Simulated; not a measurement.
# LaCN2F (Cmcm): the equilibrium volume, part 2 of 2

At what volume is LaCN2F (Cmcm) free of pressure?

DFT PBE, scalar-relativistic, plane waves, PAW. Earlier steps stand in the parts before.

**3. Relaxing cell and atoms**

Input file input.yaml:

```yaml
crystal:
  lattice:
    - [1.95547895, -4.40261687, 0.0]
    - [1.95547895, 4.40261687, 0.0]
    - [0.0, 0.0, 7.89248245]
  atoms:
    - { symbol: C, position: [0.5, 0.5, 0.5] }
    - { symbol: C, position: [0.5, 0.5, 0.0] }
    - { symbol: F, position: [0.08119, 0.91881, 0.75] }
    - { symbol: F, position: [0.91881, 0.08119, 0.25] }
    - { symbol: La, position: [0.222184, 0.777816, 0.25] }
    - { symbol: La, position: [0.777816, 0.222184, 0.75] }
    - { symbol: "N", position: [0.632076, 0.367924, 0.052619] }
    - { symbol: "N", position: [0.367924, 0.632076, 0.552619] }
    - { symbol: "N", position: [0.632076, 0.367924, 0.447381] }
    - { symbol: "N", position: [0.367924, 0.632076, 0.947381] }
basis:
  ecutwfc: 420
kpoints:
  mp_grid: { grid: [6, 6, 4] }
hamiltonian:
  xc: pbe
scf:
  occupations: { method: gaussian, width: 0.02 }
output:
  forces: true
  stress: true
  eigenvalues: true
relax:
  adjacent_minimum: "off"
  f_tol: 0.005
  max_steps: 80
  cell: { stress_tol: 0.05 }
```

Started as:

```sh
$ dft run input.yaml --threads 8 --pin off --max-ram 14336MiB --backend cpu --events-out ev --progress --plain --runs-dir out
```

Log:

```text
Warning: RAYON_NUM_THREADS=8 ignored (pool sized by the plan → 8); use --threads N
Engine: dft, x86_64-unknown-linux-gnu
Pseudopotentials: kind: paw
Pseudopotential: C, paw, valence charge 4, recommended cutoff 420 eV (normal), C.paw
Pseudopotential: F, paw, valence charge 7, recommended cutoff 420 eV (normal), F.paw
Pseudopotential: La, paw, valence charge 11, recommended cutoff 420 eV (normal), La.paw
Pseudopotential: N, paw, valence charge 5, recommended cutoff 420 eV (normal), N.paw
Functional definition: PBE
  parameter kappa = 0.804
  parameter beta = 0.06672455060314922
  exchange = pbe_x(kappa = kappa, mu = beta*pi^2/3)
  correlation = pbe_c(beta = beta)
Crystal: 10 atoms, lattice volume = 135.896 Å³
Basis set: ecut = 420 eV, 2655 PW (Γ), exchange–correlation on 72×72×108 points (8 copies of the dense FFT grid, shifted against one another)
Bands: 42, of which v1, the nominal top of the filled ones, is band 32 counted from 1 (31 counted from 0)
Symmetry: 8 space group operations
Space group: Cmcm (ITA 63), of the structure as read, at distance tolerance 5.1e-5 Å
k-points: 39 of 144
Non-local potential: C, projectors of the file, l = 0: 2, l = 1: 2, l = 2: 1
Non-local potential: F, projectors of the file, l = 0: 2, l = 1: 2, l = 2: 1
Non-local potential: La, projectors of the file, l = 0: 3, l = 1: 2, l = 2: 2, l = 3: 3
Non-local potential: N, projectors of the file, l = 0: 2, l = 1: 2, l = 2: 1
PAW form: soft (Blöchl's): semilocal exchange-correlation on the pseudo side does not see the compensation charge
PAW one-centre angular grid: C, 110 points (default); XC on 64 Gauss nodes
PAW one-centre angular grid: F, 110 points (default); XC on 64 Gauss nodes
PAW one-centre angular grid: La, 590 points (default); XC on 64 Gauss nodes
PAW one-centre angular grid: N, 110 points (default); XC on 64 Gauss nodes
Initial density: superposition of atomic densities (neutral atoms: chi_scale 0, normalization atom), corrected by the library's trained network
Initial wavefunctions: pseudopotential atomic-orbital guess
Functional: x = pbe(κ = 0.804, μ = 0.2195149727645171), c = pbe(β = 0.06672455060314922)
SCF iter   1: F=—  HF=-16165.972622 eV  |F-HF|=—  |Δ(HF+E_count)|=         —  Δρ=3.23e-3  dr2=6.99e-3  ethr=1.77e-3  ⟨swp⟩=4.5  Hψ=6513  notcnv=0
preconditioner: auto → Resta (q_TF=auto, 2.407 Å⁻¹)  ε∞=5.0  [insulator: Δε(μ)=2.704 eV  Ē_g=12.320 eV  σ=0.020 eV  W_gap=1.00  n_scr=36 (ndim 8)  ℏωp=24.7 eV  f_vac=0.014  D(μ)=0.00/eV (n_scr^D=0)  ε∞_Penn≈5.0]
SCF iter   2: F=—  HF=-16165.978512 eV  |F-HF|=—  |Δ(HF+E_count)|=   5.89e-3  Δρ=1.81e-3  dr2=1.58e-3  ethr=1.09e-5  ⟨swp⟩=3.2  Hψ=3673  notcnv=0  defer=98
SCF iter   3: F=—  HF=-16165.981045 eV  |F-HF|=—  |Δ(HF+E_count)|=   2.53e-3  Δρ=6.91e-4  dr2=3.75e-4  ethr=2.47e-6  ⟨swp⟩=2.6  Hψ=2859  notcnv=0  defer=98
SCF iter   4: F=—  HF=-16165.981204 eV  |F-HF|=—  |Δ(HF+E_count)|=   1.60e-4  Δρ=1.59e-4  dr2=2.14e-5  ethr=5.86e-7  ⟨swp⟩=2.0  Hψ=2681  notcnv=0  defer=98
SCF iter   5: F=—  HF=-16165.981204 eV  |F-HF|=—  |Δ(HF+E_count)|=   4.56e-7  Δρ=6.76e-5  dr2=4.37e-6  ethr=3.35e-8  ⟨swp⟩=2.0  Hψ=2700  notcnv=0  defer=98
SCF iter   6: F=—  HF=-16165.981207 eV  |F-HF|=—  |Δ(HF+E_count)|=   3.35e-6  Δρ=1.94e-5  dr2=3.80e-7  ethr=6.83e-9  ⟨swp⟩=2.0  Hψ=2748  notcnv=0  defer=98
SCF iter   7: F=-16165.981208 eV  HF=-16165.981207 eV  |F-HF|=4.65e-8  |Δ(HF+E_count)|=   5.22e-7  Δρ=4.65e-6  dr2=2.08e-8  ethr=1.56e-10  ⟨swp⟩=10.2  Hψ=7949  notcnv=0
SCF 1 converged in 7 iterations: F = -16165.981208 eV  dr2 = 2.08e-8
relax step   1: F+E_penalty+E_count = -16165.98120754 eV  Δ(F+E_penalty+E_count) = +0.000e0 eV  max|allowed force component| = 3.348e-1 eV/Å  Δτ_max = 0.0000 Å  P = -1.376 GPa  Ω = 135.896 Å³  (7 SCF iters, dr2 threshold 1.00e-7 eV, accepted)
Crystal: 10 atoms, lattice volume = 133.396 Å³
Basis set: ecut = 420 eV, 2599 PW (Γ), exchange–correlation on 72×72×108 points (8 copies of the dense FFT grid, shifted against one another)
Initial density: handed on by an earlier stage of this run
Initial wavefunctions: those handed on with the density
iter 1 solved again at ethr=7.43e-5 eV; its pass at ethr=3.10e-3 eV (dr2=4.75e-2 eV) is discarded
SCF iter   1: F=—  HF=-16165.998436 eV  |F-HF|=—  |Δ(HF+E_count)|=         —  Δρ=6.86e-3  dr2=4.75e-2  ethr=7.43e-5  ⟨swp⟩=1.1  Hψ=8967  notcnv=0
preconditioner: auto → Resta (q_TF=auto, 2.414 Å⁻¹)  ε∞=5.1  [insulator: Δε(μ)=2.741 eV  Ē_g=12.373 eV  σ=0.020 eV  W_gap=1.00  n_scr=36 (ndim 8)  ℏωp=24.9 eV  f_vac=0.011  D(μ)=0.00/eV (n_scr^D=0)  ε∞_Penn≈5.1]
SCF iter   2: F=—  HF=-16165.985391 eV  |F-HF|=—  |Δ(HF+E_count)|=   1.30e-2  Δρ=3.25e-3  dr2=8.83e-3  ethr=7.43e-5  ⟨swp⟩=3.6  Hψ=3228  notcnv=0
SCF iter   3: F=—  HF=-16165.982712 eV  |F-HF|=—  |Δ(HF+E_count)|=   2.68e-3  Δρ=1.19e-3  dr2=1.87e-3  ethr=1.38e-5  ⟨swp⟩=3.5  Hψ=3331  notcnv=0  defer=2
SCF iter   4: F=—  HF=-16165.982264 eV  |F-HF|=—  |Δ(HF+E_count)|=   4.47e-4  Δρ=3.61e-4  dr2=1.76e-4  ethr=2.93e-6  ⟨swp⟩=2.0  Hψ=2676  notcnv=0
SCF iter   5: F=—  HF=-16165.982301 eV  |F-HF|=—  |Δ(HF+E_count)|=   3.67e-5  Δρ=2.36e-4  dr2=5.87e-5  ethr=2.75e-7  ⟨swp⟩=2.1  Hψ=2956  notcnv=0
SCF iter   6: F=—  HF=-16165.982296 eV  |F-HF|=—  |Δ(HF+E_count)|=   5.27e-6  Δρ=5.59e-5  dr2=2.50e-6  ethr=9.17e-8  ⟨swp⟩=2.0  Hψ=2797  notcnv=0
SCF iter   7: F=-16165.982299 eV  HF=-16165.982299 eV  |F-HF|=1.46e-7  |Δ(HF+E_count)|=   3.17e-6  Δρ=9.49e-6  dr2=1.20e-7  ethr=1.56e-9  ⟨swp⟩=8.5  Hψ=7766  notcnv=0
SCF 2 converged in 7 iterations: F = -16165.982299 eV  dr2 = 1.20e-7
relax step   2: F+E_penalty+E_count = -16165.98229915 eV  Δ(F+E_penalty+E_count) = -1.092e-3 eV  max|allowed force component| = 1.930e-1 eV/Å  Δτ_max = 0.0471 Å  P = +1.200 GPa  Ω = 133.396 Å³  energy of the carried Pulay correction = +8.209e-3 eV  (7 SCF iters, dr2 threshold 1.00e-6 eV, rejected (line search))
Crystal: 10 atoms, lattice volume = 134.858 Å³
Basis set: ecut = 420 eV, 2615 PW (Γ), exchange–correlation on 72×72×108 points (8 copies of the dense FFT grid, shifted against one another)
iter 1 solved again at ethr=2.91e-5 eV; its pass at ethr=3.10e-3 eV (dr2=1.87e-2 eV) is discarded
SCF iter   1: F=—  HF=-16165.997877 eV  |F-HF|=—  |Δ(HF+E_count)|=         —  Δρ=4.37e-3  dr2=1.85e-2  ethr=2.91e-5  ⟨swp⟩=2.2  Hψ=8425  notcnv=0
preconditioner: auto → Resta (q_TF=auto, 2.410 Å⁻¹)  ε∞=5.0  [insulator: Δε(μ)=2.683 eV  Ē_g=12.358 eV  σ=0.020 eV  W_gap=1.00  n_scr=36 (ndim 8)  ℏωp=24.8 eV  f_vac=0.017  D(μ)=0.00/eV (n_scr^D=0)  ε∞_Penn≈5.0]
SCF iter   2: F=—  HF=-16165.992715 eV  |F-HF|=—  |Δ(HF+E_count)|=   5.16e-3  Δρ=2.16e-3  dr2=4.05e-3  ethr=2.90e-5  ⟨swp⟩=3.7  Hψ=3254  notcnv=0  defer=3
SCF iter   3: F=—  HF=-16165.991427 eV  |F-HF|=—  |Δ(HF+E_count)|=   1.29e-3  Δρ=7.34e-4  dr2=6.95e-4  ethr=6.32e-6  ⟨swp⟩=2.4  Hψ=3166  notcnv=0  defer=2
SCF iter   4: F=—  HF=-16165.991266 eV  |F-HF|=—  |Δ(HF+E_count)|=   1.61e-4  Δρ=2.22e-4  dr2=5.74e-5  ethr=1.09e-6  ⟨swp⟩=2.0  Hψ=2674  notcnv=0
SCF iter   5: F=—  HF=-16165.991191 eV  |F-HF|=—  |Δ(HF+E_count)|=   7.48e-5  Δρ=1.49e-4  dr2=2.25e-5  ethr=8.97e-8  ⟨swp⟩=2.0  Hψ=2842  notcnv=0
SCF iter   6: F=—  HF=-16165.991185 eV  |F-HF|=—  |Δ(HF+E_count)|=   5.63e-6  Δρ=3.41e-5  dr2=9.60e-7  ethr=3.52e-8  ⟨swp⟩=2.0  Hψ=2794  notcnv=0
SCF iter   7: F=—  HF=-16165.991259 eV  |F-HF|=—  |Δ(HF+E_count)|=   7.31e-5  Δρ=5.86e-6  dr2=4.49e-8  ethr=1.50e-9  ⟨swp⟩=2.0  Hψ=2753  notcnv=0
SCF iter   8: F=—  HF=-16165.991259 eV  |F-HF|=—  |Δ(HF+E_count)|=   3.05e-8  Δρ=1.14e-6  dr2=1.92e-9  ethr=7.01e-11  ⟨swp⟩=2.0  Hψ=2800  notcnv=0
SCF iter   9: F=—  HF=-16165.991259 eV  |F-HF|=—  |Δ(HF+E_count)|=   3.13e-9  Δρ=3.95e-7  dr2=2.44e-10  ethr=3.00e-12  ⟨swp⟩=2.0  Hψ=2752  notcnv=0
SCF iter  10: F=-16165.991259 eV  HF=-16165.991259 eV  |F-HF|=2.36e-11  |Δ(HF+E_count)|=  1.22e-10  Δρ=1.09e-7  dr2=1.82e-11  ethr=1.00e-12  ⟨swp⟩=8.1  Hψ=7458  notcnv=0
SCF 3 converged in 10 iterations: F = -16165.991259 eV  dr2 = 1.82e-11
relax step   3: F+E_penalty+E_count = -16165.99125862 eV  Δ(F+E_penalty+E_count) = -1.005e-2 eV  max|allowed force component| = 8.937e-2 eV/Å  Δτ_max = 0.0149 Å  P = -0.076 GPa  Ω = 134.858 Å³  energy of the carried Pulay correction = +3.390e-3 eV  (10 SCF iters, accepted)
[... from here on, the SCF cycles and remarks between the steps are left out ...]
relax step   4: F+E_penalty+E_count = -16165.99165943 eV  Δ(F+E_penalty+E_count) = -4.008e-4 eV  max|allowed force component| = 3.465e-2 eV/Å  Δτ_max = 0.0057 Å  P = +0.057 GPa  Ω = 134.912 Å³  energy of the carried Pulay correction = +3.214e-3 eV  (5 SCF iters, dr2 threshold 4.99e-7 eV, accepted)
relax step   5: F+E_penalty+E_count = -16165.99211851 eV  Δ(F+E_penalty+E_count) = -4.591e-4 eV  max|allowed force component| = 5.955e-2 eV/Å  Δτ_max = 0.0072 Å  P = +0.150 GPa  Ω = 134.977 Å³  energy of the carried Pulay correction = +3.000e-3 eV  (6 SCF iters, dr2 threshold 7.50e-8 eV, accepted)
relax step   6: F+E_penalty+E_count = -16165.99240509 eV  Δ(F+E_penalty+E_count) = -2.866e-4 eV  max|allowed force component| = 7.992e-2 eV/Å  Δτ_max = 0.0230 Å  P = +0.151 GPa  Ω = 135.221 Å³  energy of the carried Pulay correction = +2.202e-3 eV  (6 SCF iters, dr2 threshold 4.60e-7 eV, accepted)
relax step   7: F+E_penalty+E_count = -16165.99239871 eV  Δ(F+E_penalty+E_count) = +6.381e-6 eV  max|allowed force component| = 3.246e-2 eV/Å  Δτ_max = 0.0115 Å  P = +0.078 GPa  Ω = 135.335 Å³  energy of the carried Pulay correction = +1.832e-3 eV  (5 SCF iters, dr2 threshold 6.81e-7 eV, accepted)
relax step   8: F+E_penalty+E_count = -16165.99224921 eV  Δ(F+E_penalty+E_count) = +1.495e-4 eV  max|allowed force component| = 1.234e-2 eV/Å  Δτ_max = 0.0028 Å  P = -0.007 GPa  Ω = 135.378 Å³  energy of the carried Pulay correction = +1.691e-3 eV  (6 SCF iters, dr2 threshold 1.07e-7 eV, rejected (line search))
relax step   9: F+E_penalty+E_count = -16165.99228563 eV  Δ(F+E_penalty+E_count) = +1.131e-4 eV  max|allowed force component| = 6.409e-3 eV/Å  Δτ_max = 0.0020 Å  P = -0.015 GPa  Ω = 135.388 Å³  energy of the carried Pulay correction = +1.656e-3 eV  (8 SCF iters, accepted)
relax step  10: F+E_penalty+E_count = -16165.99232558 eV  Δ(F+E_penalty+E_count) = -3.995e-5 eV  max|allowed force component| = 8.124e-5 eV/Å  Δτ_max = 0.0005 Å  P = +0.000 GPa  Ω = 135.377 Å³  energy of the carried Pulay correction = +1.691e-3 eV  (5 SCF iters, dr2 threshold 2.57e-9 eV, accepted)
relax step  11: F+E_penalty+E_count = -16165.99057924 eV  Δ(F+E_penalty+E_count) = +1.746e-3 eV  max|allowed force component| = 3.037e-4 eV/Å  Δτ_max = 0.0000 Å  P = -0.023 GPa  Ω = 135.377 Å³  stress off target by 6.22e-2 GPa  SCF on the basis re-selected at this cell (its energy is not comparable with the rows above)  (5 SCF iters)
relax step  12: F+E_penalty+E_count = -16165.99067114 eV  Δ(F+E_penalty+E_count) = -9.190e-5 eV  max|allowed force component| = 1.715e-3 eV/Å  Δτ_max = 0.0008 Å  P = +0.004 GPa  Ω = 135.357 Å³  energy of the carried Pulay correction = +7.436e-5 eV  (5 SCF iters, dr2 threshold 9.68e-9 eV, accepted)
iter 1 solved again at ethr=4.68e-8 eV; its pass at ethr=3.10e-3 eV (dr2=3.00e-5 eV) is discarded
SCF iter   1: F=—  HF=-16165.990676 eV  |F-HF|=—  |Δ(HF+E_count)|=         —  Δρ=5.13e-6  dr2=1.17e-8  ethr=4.68e-8  ⟨swp⟩=5.0  Hψ=12545  notcnv=0
preconditioner: auto → Resta (q_TF=auto, 2.408 Å⁻¹)  ε∞=5.0  [insulator: Δε(μ)=2.665 eV  Ē_g=12.338 eV  σ=0.020 eV  W_gap=1.00  n_scr=36 (ndim 8)  ℏωp=24.7 eV  f_vac=0.014  D(μ)=0.00/eV (n_scr^D=0)  ε∞_Penn≈5.0]
SCF iter   2: F=—  HF=-16165.990647 eV  |F-HF|=—  |Δ(HF+E_count)|=   2.88e-5  Δρ=2.61e-6  dr2=3.28e-9  ethr=1.83e-11  ⟨swp⟩=3.1  Hψ=3997  notcnv=0
SCF iter   3: F=—  HF=-16165.990647 eV  |F-HF|=—  |Δ(HF+E_count)|=   9.23e-9  Δρ=1.29e-6  dr2=1.15e-9  ethr=5.13e-12  ⟨swp⟩=2.5  Hψ=2642  notcnv=0
SCF iter   4: F=—  HF=-16165.990647 eV  |F-HF|=—  |Δ(HF+E_count)|=   3.13e-9  Δρ=3.77e-7  dr2=1.80e-10  ethr=1.80e-12  ⟨swp⟩=2.0  Hψ=2803  notcnv=0
SCF iter   5: F=-16165.990647 eV  HF=-16165.990647 eV  |F-HF|=6.91e-11  |Δ(HF+E_count)|=  3.27e-11  Δρ=2.36e-7  dr2=3.80e-11  ethr=1.00e-12  ⟨swp⟩=5.5  Hψ=5889  notcnv=0
SCF 13 converged in 5 iterations: F = -16165.990647 eV  dr2 = 3.80e-11
relax step  13: F+E_penalty+E_count = -16165.99064724 eV  Δ(F+E_penalty+E_count) = +2.390e-5 eV  max|allowed force component| = 1.738e-3 eV/Å  Δτ_max = 0.0000 Å  P = +0.003 GPa  Ω = 135.357 Å³  stress off target by 7.28e-3 GPa  SCF on the basis re-selected at this cell (its energy is not comparable with the rows above)  (5 SCF iters)
basis re-selected at this cell: Δ(F+E_penalty+E_count) = +2.390e-5 eV, ΔP = -0.000 GPa vs the last step (what re-selecting the basis moved, of the pressure what is left beyond the Pulay correction that the steps carried, after the strain that the cell walked since its last selection, with what the two solves' SCF thresholds leave and, on support functions, any second-order correction that the steps lacked; it is no measure of the basis error at this ecutwfc). This SCF's stress stands 7.28e-3 GPa from its target on what of the cell is left free (relax.cell.stress_tol is 5.00e-2 GPa) and its largest allowed force component is 1.74e-3 eV/Å (relax.f_tol is 5.00e-3 eV/Å): within both
SCF converged after 5 iterations
Free energy (F): -16165.990647 eV
Harris-Foulkes:  -16165.990647 eV  (|F-HF|=6.91e-11)
Internal energy: -16165.990647 eV  (E = F + TS)
E sigma→0 (E₀):  -16165.990647 eV
Fermi energy:    9.154332 eV
--- Per-component energies (eV) ---
  E_band       = -156.249360
  E_kinetic    = 1494.517752
  E_local      = -2875.909626  (includes V_loc(G=0)·N_el)
  E_nonlocal   = 580.220349
  E_hartree    = 958.226205
  E_xc         = -772.155846
  E_vxc        = -920.041214  (∫ρ·V_xc dr)
  E_paw        = -11942.996730  (= ΣΔE_a)
  E_vpaw       = -351.493400  (= ΣTr[D̂ρ^β])
  E_aug_tail   = 0.004516  (compensation charges beyond the density's cutoff)
  E_ewald      = -3607.897267
  E_smearing   = -0.000000  (= −TS)
  E_closure    = 0.000000  (closes the sum)
  Σ components = -16165.990647   (vs F -16165.990647, Δ=0.00e0)
--- Forces (eV/Å), atoms counted from 1 ---
  atom   1  C     -0.00000000    -0.00000000     0.00000000
  atom   2  C     -0.00000000    -0.00000000     0.00000000
  atom   3  F     -0.00000000     0.00000938     0.00000000
  atom   4  F      0.00000000    -0.00000938     0.00000000
  atom   5  La    -0.00000000     0.00076860     0.00000000
  atom   6  La     0.00000000    -0.00076860     0.00000000
  atom   7  N     -0.00000000     0.00173787    -0.00057105
  atom   8  N      0.00000000    -0.00173787    -0.00057105
  atom   9  N     -0.00000000     0.00173787     0.00057105
  atom  10  N      0.00000000    -0.00173787     0.00057105
  max |Σ_I F_I| component: 6.25e-17 eV/Å
--- Stress (GPa, compression-positive) ---
       -0.001115      -0.000000      -0.000000
       -0.000000       0.003315      -0.000000
       -0.000000      -0.000000       0.007282
  P = ⅓ Tr σ = 0.0032 GPa (0.032 kbar)
--- Band table (eV; the first three rows and the last of 39) ---
  k-point 0: bands = ["-23.4599", "-23.4304", "-14.2142", "-14.2029", "-10.4421", "-10.0642", "-8.4982", "-8.0521", "-7.1386", "-6.9719", "-6.9001", "-6.8364", "-6.7984", "-6.5673", "1.2039", "2.4554", "2.5808", "2.8016", "2.9804", "3.1613", "3.4273", "3.8575", "4.0623", "4.1336", "4.4747", "4.7763", "4.8375", "5.0948", "5.6644", "5.8312", "6.4670", "6.9343", "11.1061", "11.2786", "11.3333", "11.3491", "11.3704", "11.3726", "11.3779", "11.3847", "11.3973", "11.4092"]
  k-point 1: bands = ["-23.4556", "-23.4348", "-14.2126", "-14.2046", "-10.3899", "-10.1230", "-8.4494", "-8.1444", "-7.0526", "-6.9193", "-6.8909", "-6.8459", "-6.8323", "-6.6235", "1.3331", "2.1226", "2.7111", "2.8545", "3.0792", "3.1892", "3.2456", "3.7920", "4.0719", "4.3764", "4.5216", "4.6627", "4.7994", "4.9798", "5.8221", "5.9925", "6.3761", "6.7601", "11.1394", "11.2552", "11.3247", "11.3424", "11.3461", "11.3594", "11.3676", "11.3981", "11.4148", "11.4278"]
  k-point 2: bands = ["-23.4452", "-23.4452", "-14.2087", "-14.2087", "-10.2597", "-10.2597", "-8.3157", "-8.3157", "-6.9224", "-6.9224", "-6.8685", "-6.8685", "-6.7700", "-6.7700", "1.6768", "1.6768", "2.8932", "2.8932", "3.0096", "3.0096", "3.4944", "3.4944", "4.3962", "4.3962", "4.5620", "4.5620", "4.7912", "4.7912", "6.1273", "6.1273", "6.3683", "6.3683", "11.2021", "11.2021", "11.3233", "11.3233", "11.3374", "11.3374", "11.3911", "11.3911", "11.4314", "11.4314"]
  k-point 38: bands = ["-23.4288", "-23.4288", "-14.3382", "-14.3382", "-10.0955", "-10.0955", "-8.6837", "-8.6837", "-6.9007", "-6.9007", "-6.7872", "-6.7872", "-6.4787", "-6.4787", "2.1909", "2.1909", "2.6188", "2.6188", "3.1409", "3.1409", "3.1496", "3.1496", "4.0393", "4.0393", "4.1633", "4.1633", "4.7787", "4.7787", "7.1222", "7.1222", "7.2300", "7.2300", "10.9301", "10.9301", "11.2757", "11.2757", "11.3117", "11.3117", "11.4315", "11.4315", "11.4395", "11.4395"]
--- Relaxed structure (11 steps of the walk, 9 accepted, 2 SCFs on fresh bases) ---
  F+E_penalty+E_count = -16165.99064724 eV   max|allowed force component| = 1.738e-3 eV/Å   (the final SCF, on the basis selected at the relaxed cell)
  cell:  # Å, volume = 135.3573 Å³
    - [1.9337260598690436, -4.434074867654991, 0.0]
    - [1.9337260598690436, 4.434074867654991, 0.0]
    - [0.0, 0.0, 7.893211848970219]
  atoms:
    - { symbol: C, position: [0.49999999999999994, 0.49999999999999994, 0.49999999999999994] }
    - { symbol: C, position: [0.49999999999999994, 0.49999999999999994, -3.4342875621012776e-21] }
    - { symbol: F, position: [0.08854068020814349, 0.9114593197918563, 0.75] }
    - { symbol: F, position: [0.9114593197918563, 0.08854068020814349, 0.24999999999999997] }
    - { symbol: La, position: [0.22383085137413533, 0.7761691486258646, 0.24999999999999997] }
    - { symbol: La, position: [0.7761691486258646, 0.22383085137413533, 0.75] }
    - { symbol: N, position: [0.630506920153548, 0.36949307984645174, 0.05285906796886315] }
    - { symbol: N, position: [0.36949307984645174, 0.630506920153548, 0.5528590679688631] }
    - { symbol: N, position: [0.630506920153548, 0.36949307984645174, 0.4471409320311367] }
    - { symbol: N, position: [0.36949307984645174, 0.630506920153548, 0.9471409320311368] }
```

Run time: 14 s. Hardware: 8 threads of Intel Xeon 6975P-C (Granite Rapids), shared host; peak memory 0.83 GiB.

Step by step:

```csv
step,energy from step 1 (meV/atom),largest force component (eV/Å),pressure (GPa),volume (Å³/atom)
1,0.0,0.335,-1.38,13.590
2,-0.1,0.193,1.20,13.340
3,-1.0,0.089,-0.08,13.486
4,-1.0,0.035,0.06,13.491
5,-1.1,0.060,0.15,13.498
6,-1.1,0.080,0.15,13.522
7,-1.1,0.032,0.08,13.533
8,-1.1,0.012,-0.01,13.538
9,-1.1,0.006,-0.01,13.539
10,-1.1,0.000,0.00,13.538
11,-0.9,0.000,-0.02,13.538
12,-0.9,0.002,0.00,13.536
13,-0.9,0.002,0.00,13.536
```

Step 1 is the start. Steps 2, 8 were tried and not accepted. Step 11 repeats a cell on a basis chosen anew, so the energy can jump there without a move. Step 13 repeats the geometry before it on a plane-wave basis chosen anew for the final cell, which leaves the energy as it was. The run keeps the 8 symmetry operations that it found, so it can't reach a distortion that breaks them.

Read off: volume 13.536 Å³/atom, pressure 0.00 GPa, mesh gap 2.67 eV.

**4. The cell, before and after**

How the cell compares, before and after:

| cell as typed | before | after | change |
| --- | --- | --- | --- |
| a (Å) | 4.817 | 4.837 | +0.4 % |
| b (Å) | 4.817 | 4.837 | +0.4 % |
| c (Å) | 7.892 | 7.893 | 0 % |
| γ (°) | 132.10 | 132.88 | +0.77° |
| volume (Å³/atom) | 13.590 | 13.536 | -0.4 % |
| shortest distance (Å) | 1.235 | 1.230 | -0.4 % |
| space group | Cmcm | Cmcm | same |

**5. Summary of results**

What follows sums up all 2 parts. Changes of volume or cell count from the first structure of part 1.

| quantity | value |
| --- | --- |
| volume | 13.536 Å³/atom |
| pressure | 0.00 GPa |
| conventional cell | a = 3.867 Å, b = 8.868 Å, c = 7.893 Å, α = 90.00°, β = 90.00°, γ = 90.00° |
| gap on the mesh | 2.67 eV |

From the first run shown, the volume went from 13.59 to 13.54 Å³/atom (-0.4 %) in 2 runs, where the pressure is zero within 0.01 GPa.

These are semilocal Kohn-Sham gaps, which aren't the measured quantity. Such gaps usually fall short of the measured ones.
